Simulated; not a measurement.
# Two runs on CsH

The cell is COD entry 9008622, as deposited and not checked against the literature; nothing was relaxed. The listed cell was then made from it by scaling, straining or moving an atom.

First run: DFT, PBE, all-electron LAPW, scalar-relativistic.

Command: `dft run input.yaml --threads 1 --pin off --max-ram 2048MiB --backend cpu --events-out ev --progress --plain --runs-dir out` The run took 6.4 s on 1 thread of Arm Neoverse V1, with other jobs on the host, peak memory 0.26 GiB.

```yaml
crystal:
  lattice:
    - [0.0, 3.1721785624, 3.21988]
    - [3.1721785624, 0.0, 3.21988]
    - [3.1721785624, 3.1721785624, 0.0]
  atoms:
    - { symbol: Cs, position: [0.0, 0.0, 0.0] }
    - { symbol: H, position: [0.5, 0.5, 0.5] }
kpoints:
  mp_grid: { grid: [8, 8, 8] }
scf:
  occupations: { method: fermi_dirac, width: 0.03 }
hamiltonian:
  xc: pbe
  pseudopotentials: { kind: all_electron, lapw: { basis_error: 0.0005 } }
output:
  forces: true
  stress: true
  eigenvalues: true
```

Result: converged; pressure 0.27 GPa; gap on the k mesh 2.33 eV; 6 SCF iterations.

No spin–orbit coupling, which matters for the heavy atoms here.

A second input differs as follows:

```diff
@@ -1,7 +1,7 @@
 crystal:
   lattice:
-    - [0.0, 3.1721785624, 3.21988]
-    - [3.1721785624, 0.0, 3.21988]
-    - [3.1721785624, 3.1721785624, 0.0]
+    - [0.0, 1.67864394, 1.70388644]
+    - [1.67864394, 0.0, 1.70388644]
+    - [1.67864394, 1.67864394, 0.0]
   atoms:
     - { symbol: Cs, position: [0.0, 0.0, 0.0] }
@@ -11,4 +11,5 @@
 scf:
   occupations: { method: fermi_dirac, width: 0.03 }
+  max_iter: 50
 hamiltonian:
   xc: pbe
```

Q: What is wrong with it, and what does the program do?

A: The fault is a lattice far too small. The run converged; pressure 946.2 GPa; no gap on the k mesh; 6 SCF iterations. The numbers describe a strongly squeezed or stretched cell, not the crystal at ambient pressure. The log ends:
```
  atom   2  H      0.00000000    -0.00000000    -0.00000000
  max |Σ_I F_I| component: 2.76e-30 eV/Å
--- Stress (GPa, compression-positive) ---
      947.679631       0.000000      -0.000000
        0.000000     947.679631      -0.000000
       -0.000000      -0.000000     943.240638
  P = ⅓ Tr σ = 946.2000 GPa (9462.000 kbar)
--- Band table (eV; the first three rows and the last of 59) ---
  k-point 0: bands = ["-161.0341", "-101.6825", "-101.6825", "-101.6674", "-15.7170", "-15.6764", "-15.6764", "-15.5480", "-15.5424", "16.1901", "54.2414", "54.2414", "54.4298", "54.8424", "57.1496", "60.3969", "60.6243", "60.6243"]
  k-point 1: bands = ["-161.0335", "-101.6865", "-101.6833", "-101.6694", "-15.6991", "-15.6645", "-15.6535", "-15.5435", "-15.5409", "16.8666", "47.9443", "53.5703", "53.6021", "54.0078", "58.3719", "60.8313", "61.1135", "62.9563"]
  k-point 2: bands = ["-161.0321", "-101.6974", "-101.6852", "-101.6731", "-15.6795", "-15.6553", "-15.6427", "-15.4922", "-15.4904", "18.9029", "40.1271", "51.9642", "52.3806", "52.4197", "59.0625", "59.6389", "59.8326", "64.5348"]
  k-point 58: bands = ["-161.0290", "-101.6999", "-101.6959", "-101.6959", "-15.8735", "-15.7491", "-15.3995", "-15.3162", "-15.3162", "29.8065", "30.9566", "42.6667", "42.6667", "45.1464", "49.2561", "65.2306", "69.4016", "69.4305"]
```
